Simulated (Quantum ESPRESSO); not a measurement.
HgPt:

```
CELL_PARAMETERS angstrom
2.97100 0.00000 0.00000
0.00000 2.97100 0.00000
0.00000 0.00000 3.82500
ATOMIC_POSITIONS crystal
Hg 0.00000 0.00000 0.00000
Pt 0.50000 0.50000 0.50000
```

- Program: Quantum ESPRESSO 7.5
- Task: single point
- Functional: PBE
- Potentials or basis: SSSP 1.3 efficiency PBE
- Cutoff: 816 eV
- Density cutoff: 5987 eV
- k mesh: 9 × 9 × 7
- Occupations: fermi-dirac, width 0.05 eV
- Spin: no spin polarisation

On this cell: pressure 11.1 GPa; largest force under 0.003 eV/Å; band gap on the k mesh none (metal or under the smearing width).

The same run follows on a disturbed copy (atoms moved at random, drawn with an rms of 0.05 Å):

```
CELL_PARAMETERS angstrom
2.97100 0.00000 0.00000
0.00000 2.97100 0.00000
0.00000 0.00000 3.82500
ATOMIC_POSITIONS crystal
Hg 0.01310 0.99052 0.00045
Pt 0.50482 0.49035 0.52249
```

Problem. What changes?

Solution. The energy (extrapolated to zero smearing) moves by +18.3 meV/atom; pressure 11.9 GPa; largest force 0.845 eV/Å; band gap on the k mesh none (metal or under the smearing width).

Forces in eV/Å, atoms in the order of the input:
```
Hg  -0.121 -0.002  0.836
Pt   0.121  0.002 -0.836
```

Stress tensor (GPa, compression positive):
```
11.90  0.00 -0.29
 0.00 11.94 -0.01
-0.29 -0.01 11.96
```

Of two timed runs behind this (PBE single point; inputs of 2 atoms), the shorter took 49 s of wall time and the longer 3.4 min, on one thread of Arm Neoverse V1. Launch command of the longer: `OMP_NUM_THREADS=1 pw.x -in pw.in > pw.out`. The hosts were shared with other jobs.
